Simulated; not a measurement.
Input, command and steps of a relaxation.

```yaml
crystal:
  lattice:
    - [4.3101241441, 0.0, 0.0]
    - [0.0, 4.3101241441, 0.0]
    - [0.0, 0.0, 3.0190622259]
  atoms:
    - { symbol: Rh, position: [0.0, 0.0, 0.0] }
    - { symbol: Rh, position: [0.5, 0.5, 0.5] }
    - { symbol: O, position: [0.3073475669, 0.3073475669, 0.0] }
    - { symbol: O, position: [0.1926524331, 0.8073475669, 0.5] }
    - { symbol: O, position: [0.6926524331, 0.6926524331, 0.0] }
    - { symbol: O, position: [0.8073475669, 0.1926524331, 0.5] }
basis:
  ecutwfc: 420
kpoints:
  mp_grid: { grid: [8, 8, 12] }
hamiltonian:
  xc: pbe
scf:
  occupations: { method: gaussian, width: 0.1 }
output:
  forces: true
  stress: true
  eigenvalues: true
  write_density: true
  write_potential: true
  elf: true
  volumetric_format: npy
relax:
  adjacent_minimum: "off"
  f_tol: 0.01
  max_steps: 30
  cell: { stress_tol: 0.1, fix: [volume] }
```

```bash
dft run input.yaml --threads 1 --pin off --max-ram 2560MiB --backend cpu --events-out ev --progress --plain --runs-dir out
```

Theory: DFT PBE, scalar-relativistic, plane waves, PAW.

The volume is held at 0.88 times that of the relaxed cell.

Of 4 frames 3 are shown, positions in Å and forces in eV/Å; the SCF threshold varies from step to step. Steps run on the plane waves of an earlier cell, with a Pulay correction in the pressure. The basis is chosen afresh for the last frame, the zero of the energies, and at times for earlier ones too; energy and pressure step there, also at an unchanged geometry.

```xyz
6
Lattice="4.3101 0.0000 0.0000 0.0000 4.3101 0.0000 0.0000 0.0000 3.0191" Properties=species:S:1:pos:R:3:forces:R:3 pbc="T T T" step=1 free_energy_over_end_meV_per_atom=0.50 pressure_GPa=40.94
Rh    0.0000    0.0000    0.0000    0.0000    0.0000    0.0000
Rh    2.1551    2.1551    1.5095    0.0000    0.0000    0.0000
O     1.3247    1.3247    0.0000   -0.0391   -0.0391    0.0000
O     0.8304    3.4798    1.5095    0.0391   -0.0391    0.0000
O     2.9854    2.9854    0.0000    0.0391    0.0391    0.0000
O     3.4798    0.8304    1.5095   -0.0391    0.0391    0.0000
6
Lattice="4.3010 0.0000 0.0000 0.0000 4.3010 0.0000 0.0000 0.0000 3.0319" Properties=species:S:1:pos:R:3:forces:R:3 pbc="T T T" step=2 free_energy_over_end_meV_per_atom=0.05 pressure_GPa=40.55
Rh    0.0000    0.0000    0.0000    0.0000    0.0000    0.0000
Rh    2.1505    2.1505    1.5160    0.0000    0.0000    0.0000
O     1.3235    1.3235    0.0000   -0.0148   -0.0148    0.0000
O     0.8269    3.4740    1.5160    0.0148   -0.0148    0.0000
O     2.9774    2.9774    0.0000    0.0148    0.0148    0.0000
O     3.4740    0.8269    1.5160   -0.0148    0.0148    0.0000
6
Lattice="4.2987 0.0000 0.0000 0.0000 4.2987 0.0000 0.0000 0.0000 3.0351" Properties=species:S:1:pos:R:3:forces:R:3 pbc="T T T" step=4 free_energy_over_end_meV_per_atom=0.00 pressure_GPa=40.45
Rh    0.0000    0.0000    0.0000    0.0000    0.0000    0.0000
Rh    2.1494    2.1494    1.5175    0.0000    0.0000    0.0000
O     1.3231    1.3231    0.0000   -0.0010   -0.0010    0.0000
O     0.8263    3.4724    1.5175    0.0010   -0.0010    0.0000
O     2.9757    2.9757    0.0000    0.0010    0.0010    0.0000
O     3.4724    0.8263    1.5175   -0.0010    0.0010    0.0000
```

It took 39 s on 1 thread of Arm Neoverse V2, with other jobs on the host, peak memory 0.43 GiB.

Spin polarisation was left out, and a magnetic state may lie lower.